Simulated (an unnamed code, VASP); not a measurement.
Two plane-wave programs on SiRu

Contents of INCAR:

```
ALGO     = Normal         # electronic algorithm
EDIFF    = 1E-7           # SCF threshold, eV
ENCUT    = 520            # plane-wave cutoff, eV
GGA      = PE             # functional
ISIF     = 2              # what is computed and relaxed
ISMEAR   = -1             # smearing method
LASPH    = True           # aspherical terms in the spheres
LCHARG   = False          # write CHGCAR
LREAL    = False          # projectors in reciprocal space
LWAVE    = False          # write WAVECAR
NBANDS   = 16             # bands
NELM     = 100            # most SCF steps
PREC     = Accurate       # precision mode
SIGMA    = 0.05           # smearing width, eV
```

File KPOINTS:

```
k-points
0
Gamma
  9 9 9
```

Contents of POSCAR:

```
SiRu
1.0
    2.8965521778      0.0000000000      0.0000000000
    0.0000000000      2.8965521778      0.0000000000
    0.0000000000      0.0000000000      2.8965521778
Ru Si
1 1
Direct
    0.0000000000      0.0000000000      0.0000000000
    0.5000000000      0.5000000000      0.5000000000
```

The input input.yaml:

```yaml
crystal:
  lattice:
    - [2.8965521778, 0.0, 0.0]
    - [0.0, 2.8965521778, 0.0]
    - [0.0, 0.0, 2.8965521778]
  atoms:
    - { symbol: Ru, position: [0.0, 0.0, 0.0] }
    - { symbol: Si, position: [0.5, 0.5, 0.5] }
hamiltonian:
  xc: pbe
  pseudopotentials: { kind: paw }
kpoints:
  mp_grid: { grid: [9, 9, 9] }
scf:
  occupations: { method: fermi_dirac, width: 0.05 }
output:
  forces: true
  stress: true
  eigenvalues: true
```

Change from the starting cell: volume scaled by 0.98.

Alike in both runs: task single point; functional PBE; k mesh 9 × 9 × 9; occupations fermi-dirac, width 0.05 eV; no spin polarisation.

|  | VASP | unnamed code |
| --- | --- | --- |
| version | VASP 6.6.1 | unnamed code |
| potentials or method | VASP PAW PBE potentials, release 64 (Ru_pv, Si) | unnamed-code PAW |
| plane-wave cutoff (eV) | 520 | 420 |
| valence electrons in the cell | 18 | 20 |

|  | VASP | unnamed code | unnamed code less VASP |
| --- | --- | --- | --- |
| gap on the k mesh at the Fermi level (eV) | none | none | - |
| pressure (GPa) | 11.8 | 11.7 | -0.01 |

A gap of «none» marks a metal or a gap that the smearing closes. The two sets of potentials don't hold the same shells in valence.

Time and hardware:

|  | VASP | unnamed code |
| --- | --- | --- |
| wall time | not given | 0.76 s |
| run on | 1 core | 1 thread |
| processor | Intel Xeon 6975P-C (Granite Rapids) | Intel Xeon at 2.3 GHz |
| launch command | `mpirun -np 1 vasp_std > vasp.out` | `dft run input.yaml --threads 1 --pin off --max-ram 3584MiB --backend cpu --events-out ev --progress --plain --runs-dir out` |

Each time is that of a single run on a host shared with other jobs, which can slow it. A time includes anything else that the run computed. The unnamed code was a development build.
